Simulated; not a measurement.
The cell comes from COD entry 1523523, which wasn't checked; take it as a given geometry.

MnNi: DFT, PBE, PAW with the program's default frozen-core files, scalar-relativistic.

```yaml
crystal:
  lattice:
    - [2.98, 0.0, 0.0]
    - [0.0, 2.98, 0.0]
    - [0.0, 0.0, 2.98]
  atoms:
    - { symbol: Mn, position: [0.0, 0.0, 0.0], spin: 4.0 }
    - { symbol: Ni, position: [0.5, 0.5, 0.5], spin: 1.5 }
magnetization:
  spin_polarized: true
kpoints:
  mp_grid: { grid: [12, 12, 12] }
  band_path:
    path:
      - [0.0, 0.0, 0.0]
      - [0.0, 0.5, 0.0]
      - [0.5, 0.5, 0.0]
      - [0.0, 0.0, 0.0]
      - [0.5, 0.5, 0.5]
      - [0.0, 0.5, 0.0]
      - [0.5, 0.5, 0.5]
      - [0.5, 0.5, 0.0]
    npoints: 8
scf:
  occupations: { method: fermi_dirac, width: 0.05 }
hamiltonian:
  xc: pbe
  pseudopotentials: { kind: paw }
output:
  forces: true
  stress: true
  eigenvalues: true
  efg: { contact_densities: true }
  populations: true
  bader: true
  dos: { projected: true, de: 0.2, e_range: [-14, 8] }
```

Output:

```
Engine: dft
Pseudopotentials: kind: paw
Pseudopotential: Mn, paw, valence charge 15, recommended cutoff 420 eV (normal)
Pseudopotential: Ni, paw, valence charge 18, recommended cutoff 420 eV (normal)
Functional definition: PBE
  parameter kappa = 0.804
  parameter beta = 0.06672455060314922
  exchange = pbe_x(kappa = kappa, mu = beta*pi^2/3)
  correlation = pbe_c(beta = beta)
Crystal: 2 atoms, lattice volume = 26.464 Å³
Basis set: ecut = 420 eV, 485 PW (Γ), exchange–correlation on 40×40×40 points (8 copies of the dense FFT grid, shifted against one another)
Bands: 24, of which v1, the nominal top of the filled ones, is band 17 counted from 1 (16 counted from 0)
Symmetry: 48 space group operations
Space group: Pm-3m (ITA 221), of the structure as read, at distance tolerance 3.0e-5 Å
Magnetic group: BNS 221.92 (UNI 1594), of the structure as read, at distance tolerance 3.0e-5 Å
k-points: 84 of 1728
Non-local potential: Mn, projectors of the file, l = 0: 3, l = 1: 2, l = 2: 3, l = 3: 1
Non-local potential: Ni, projectors of the file, l = 0: 3, l = 1: 2, l = 2: 3, l = 3: 1
PAW form: soft (Blöchl's): semilocal exchange-correlation on the pseudo side does not see the compensation charge
PAW one-centre angular grid: Mn, 590 points (default); XC on 64 Gauss nodes
PAW one-centre angular grid: Ni, 590 points (default); XC on 64 Gauss nodes
Initial density: superposition of atomic densities (chi_scale 0.1, normalization cell)
Starting moments: Σ|m| = 5.5 μB on 2 of 2 sites
Initial wavefunctions: pseudopotential atomic-orbital guess
Functional: x = pbe(κ = 0.804, μ = 0.2195149727645171), c = pbe(β = 0.06672455060314922)
iter 1 solved again at ethr=2.21e-3 eV; its pass at ethr=3.10e-3 eV (dr2=7.30e-1 eV) is discarded
SCF iter   1: F=—  HF=-9737.667088 eV  |F-HF|=—  |Δ(HF+E_count)|=         —  Δρ=5.99e-2 (↑5.99e-2 ↓3.12e-2)  dr2=7.29e-1  dr2_m=3.34e-1  M=4.513 μB ∫|m|=4.579 μB  β_m=0.30  ethr=2.21e-3  ⟨swp⟩=1.0  Hψ=20110  notcnv=0
Mixer restart at iter 1: flushing history
preconditioner: auto → none  [metal: Δε(μ)=0.015 eV  Ē_g=8.988 eV  σ=0.050 eV  W_gap=0.08  n_scr=6 (ndim 8)  ℏωp=29.8 eV  f_vac=0.000  D(μ)=1.68/eV (n_scr^D=18)  sad-step TF]
SCF iter   2: F=—  HF=-9737.539948 eV  |F-HF|=—  |Δ(HF+E_count)|=   1.27e-1  Δρ=4.25e-2 (↑2.23e-2 ↓4.25e-2)  dr2=1.89e-1  dr2_m=2.26e-1  M=4.534 μB ∫|m|=4.620 μB  β_m=0.39  ethr=2.21e-3  ⟨swp⟩=2.6  Hψ=6116  notcnv=0
SCF iter   3: F=—  HF=-9738.038408 eV  |F-HF|=—  |Δ(HF+E_count)|=   4.98e-1  Δρ=2.92e-2 (↑2.92e-2 ↓1.71e-2)  dr2=1.23e-1  dr2_m=9.19e-2  M=4.606 μB ∫|m|=4.722 μB  β_m=0.43  ethr=5.72e-4  ⟨swp⟩=3.1  Hψ=8037  notcnv=0  defer=177
SCF iter   4: F=—  HF=-9738.275218 eV  |F-HF|=—  |Δ(HF+E_count)|=   2.37e-1  Δρ=4.21e-2 (↑7.02e-3 ↓4.21e-2)  dr2=3.73e-1  dr2_m=1.08e-1  M=4.497 μB ∫|m|=4.616 μB  β_m=0.34  ethr=3.73e-4  ⟨swp⟩=3.0  Hψ=8142  notcnv=0  defer=244
SCF iter   5: F=—  HF=-9738.526363 eV  |F-HF|=—  |Δ(HF+E_count)|=   2.51e-1  Δρ=1.10e-2 (↑5.21e-3 ↓1.10e-2)  dr2=1.32e-2  dr2_m=1.45e-2  M=4.517 μB ∫|m|=4.660 μB  β_m=0.72  ethr=3.73e-4  ⟨swp⟩=2.9  Hψ=7860  notcnv=0  defer=249
SCF iter   6: F=—  HF=-9738.572442 eV  |F-HF|=—  |Δ(HF+E_count)|=   4.61e-2  Δρ=2.77e-3 (↑2.77e-3 ↓1.17e-3)  dr2=1.48e-3  dr2_m=5.85e-4  M=4.494 μB ∫|m|=4.650 μB  β_m=0.84  ethr=3.99e-5  ⟨swp⟩=2.1  Hψ=6858  notcnv=0  defer=252
SCF iter   7: F=—  HF=-9738.573459 eV  |F-HF|=—  |Δ(HF+E_count)|=   1.02e-3  Δρ=1.53e-3 (↑1.53e-3 ↓5.45e-4)  dr2=7.46e-4  dr2_m=1.14e-4  M=4.496 μB ∫|m|=4.650 μB  β_m=0.92  ethr=4.49e-6  ⟨swp⟩=1.3  Hψ=5103  notcnv=0  defer=249
SCF iter   8: F=—  HF=-9738.573383 eV  |F-HF|=—  |Δ(HF+E_count)|=   7.54e-5  Δρ=2.64e-4 (↑4.94e-5 ↓2.64e-4)  dr2=1.15e-5  dr2_m=3.37e-6  M=4.498 μB ∫|m|=4.652 μB  β_m=0.86  ethr=2.26e-6  ⟨swp⟩=2.4  Hψ=5901  notcnv=0  defer=249
SCF iter   9: F=—  HF=-9738.573380 eV  |F-HF|=—  |Δ(HF+E_count)|=   2.86e-6  Δρ=9.22e-5 (↑5.36e-5 ↓9.22e-5)  dr2=3.51e-6  dr2_m=3.07e-7  M=4.498 μB ∫|m|=4.652 μB  β_m=0.93  ethr=3.50e-8  ⟨swp⟩=2.2  Hψ=6421  notcnv=0  defer=249
SCF iter  10: F=—  HF=-9738.573382 eV  |F-HF|=—  |Δ(HF+E_count)|=   1.21e-6  Δρ=3.24e-5 (↑1.46e-5 ↓3.24e-5)  dr2=3.31e-7  dr2_m=4.49e-8  M=4.498 μB ∫|m|=4.652 μB  β_m=0.96  ethr=1.06e-8  ⟨swp⟩=2.2  Hψ=5140  notcnv=0  defer=249
SCF iter  11: F=—  HF=-9738.573382 eV  |F-HF|=—  |Δ(HF+E_count)|=   6.77e-8  Δρ=6.80e-6 (↑2.19e-6 ↓6.80e-6)  dr2=1.33e-8  dr2_m=1.42e-9  M=4.498 μB ∫|m|=4.652 μB  β_m=0.93  ethr=1.00e-9  ⟨swp⟩=2.0  Hψ=5232  notcnv=0  defer=249
SCF iter  12: F=-9738.573382 eV  HF=-9738.573382 eV  |F-HF|=5.46e-9  |Δ(HF+E_count)|=   1.51e-9  Δρ=3.73e-6 (↑1.53e-6 ↓3.73e-6)  dr2=5.83e-9  dr2_m=4.87e-10  M=4.498 μB ∫|m|=4.652 μB  ethr=4.04e-11  ⟨swp⟩=5.9  Hψ=14464  notcnv=0
SCF 1 converged in 12 iterations: F = -9738.573382 eV  dr2 = 5.83e-9
  greatest PAW one-centre occupation: 1.002 electrons in one spin orbital (limit 2), on the Mn atom at site 0 (counted from 0), in its partial waves of l = 1
NSCF: frozen V_eff on 57 k-points
SCF converged after 12 iterations
Magnetization: 4.4984 μB (18.7492 up, 14.2508 down)
Absolute magnetization: 4.6526 μB (∫|ρ↑−ρ↓|, with the PAW one-centre terms)
Spin contamination: 0.0858 ħ² per cell (⟨S²⟩ above its minimum at these occupations)
Per-site moments (μB) at R_I (Å): [(3.5861685847304656, 1.0645617276020212), (0.8236211208799147, 1.0645617276020212)]
Free energy (F): -9738.573382 eV
Harris-Foulkes:  -9738.573382 eV  (|F-HF|=5.46e-9)
Internal energy: -9738.563348 eV  (E = F + TS)
E sigma→0 (E₀):  -9738.568365 eV
Entropy (-TS):   -0.010033 eV (-5.017 meV/atom)
Fermi energy:    15.576411 eV
--- Per-component energies (eV) ---
  E_band       = -561.156658
  E_kinetic    = 581.688396
  E_local      = -5582.931858  (includes V_loc(G=0)·N_el)
  E_nonlocal   = 882.868719
  E_hartree    = 2319.416378
  E_xc         = -196.328705
  E_vxc        = -251.911966  (∫ρ·V_xc dr)
  E_paw        = -2933.597629  (= ΣΔE_a)
  E_vpaw       = -829.705872  (= ΣTr[D̂ρ^β])
  E_aug_tail   = 0.000427  (compensation charges beyond the density's cutoff)
  E_ewald      = -4809.679078
  E_smearing   = -0.010033  (= −TS)
  E_closure    = 0.000000  (closes the sum)
  Σ components = -9738.573382   (vs F -9738.573382, Δ=0.00e0)
--- Forces (eV/Å), atoms counted from 1 ---
  atom   1  Mn    -0.00000000    -0.00000000    -0.00000000
  atom   2  Ni     0.00000000     0.00000000     0.00000000
  max |Σ_I F_I| component: 7.30e-29 eV/Å
--- Stress (GPa, compression-positive) ---
       -7.891564       0.000000       0.000000
        0.000000      -7.891564       0.000000
        0.000000       0.000000      -7.891564
  P = ⅓ Tr σ = -7.8916 GPa (-78.916 kbar)
--- PAW observables at the nuclei: V_zz in 10²¹ V/m², potentials from the cell's mean, atoms counted from 1 ---
  atom   1  Mn V_zz =    +0.000000   η = 0.0000   by run symmetry: forbidden
            electrostatic potential = -3034.452421 V   contact ρ = 87795.129457 e/Å³   contact ρ_s (e/Å³): all electrons -3.239412, valence +4.411243
  atom   2  Ni V_zz =    -0.000000   η = 0.0000   by run symmetry: forbidden
            electrostatic potential = -3573.265826 V   contact ρ = 130407.389188 e/Å³   contact ρ_s (e/Å³): all electrons -3.446986, valence -0.960151
--- Band table (eV; the first three rows and the last of 168) ---
  k-point 0 ↑: bands = ["-88.2764", "-65.3930", "-48.6478", "-48.6478", "-48.6478", "-34.0997", "-34.0997", "-34.0997", "7.1585", "11.0874", "11.0874", "13.0378", "13.0378", "13.0378", "14.0079", "14.0079", "14.9161", "14.9161", "14.9161", "23.5969", "23.5969", "23.5969", "28.9935", "28.9935"]
  k-point 1 ↑: bands = ["-88.2763", "-65.3927", "-48.6487", "-48.6477", "-48.6477", "-34.1037", "-34.0995", "-34.0995", "7.2864", "11.1335", "11.1370", "13.0370", "13.0370", "13.0685", "13.9602", "14.0267", "14.8222", "14.8222", "14.8838", "22.6673", "23.8278", "23.8278", "29.0339", "29.6112"]
  k-point 2 ↑: bands = ["-88.2762", "-65.3919", "-48.6511", "-48.6475", "-48.6475", "-34.1145", "-34.0988", "-34.0988", "7.6638", "11.2550", "11.2827", "13.0391", "13.0391", "13.1585", "13.8195", "14.0804", "14.5744", "14.5744", "14.7895", "20.8378", "24.4859", "24.4859", "29.1581", "30.2670"]
  k-point 83 ↓: bands = ["-87.2089", "-61.4071", "-47.6250", "-47.6250", "-47.6250", "-30.2572", "-30.2572", "-30.2572", "13.0630", "13.0630", "13.0630", "14.2747", "14.2747", "14.2747", "15.1952", "15.1952", "18.3345", "18.3345", "22.6092", "23.0800", "23.0800", "23.0800", "24.0144", "24.0144"]
--- Löwdin populations: 2 sites ---
  site symbol       q [e]    m [muB]
     0     Mn     14.6585     3.8389
     1     Ni     17.8656     0.7466
  spilling = 0.014422 (of n_electrons = 33.000000)
--- Bader charges: 2 sites ---
  site symbol  charge [e]  shift [e]    m [muB]
     0     Mn      0.5101     0.0000     3.7212
     1     Ni     -0.5101     0.0000     0.7772
  estimated error of the sums over rays = 3.7e-4 e
```

populations.tsv:

```
# site	symbol	l	j	q_up	q_dn
# orbitals = lowdin
# n_electrons = 33.000000
# spilling = 0.014422
0	Mn	0_3S	-	0.999566	0.999663
0	Mn	0_4S	-	0.477512	0.475883
0	Mn	1_3P	-	2.999029	2.998702
0	Mn	2_3D	-	4.772557	0.935546
1	Ni	0_3S	-	0.997961	0.997848
1	Ni	0_4S	-	0.485522	0.527497
1	Ni	1_3P	-	2.999210	2.998365
1	Ni	2_3D	-	4.823428	4.035779
```

bader_charges.tsv:

```
# site	symbol	x_ang	y_ang	z_ang	partial_charge_e	electrons	volume_ang3	relative_density_drop	shared_charge_e	partial_wave_shift_e	spin_moment_mub
# quadrature_error_electrons = 3.7e-4
0	Mn	0.0000	0.0000	0.0000	0.51012	24.48988	12.16	-	0.51012	0.00002	3.72117
1	Ni	1.4900	1.4900	1.4900	-0.51012	28.51012	14.31	-	-0.51012	0.00002	0.77725
```

Other magnetic orders may lie lower; this is the state that the run reached.

Run time: the run behind this (2 atoms in its input) took 29 s on one thread (processor not recorded). The program was a development build.
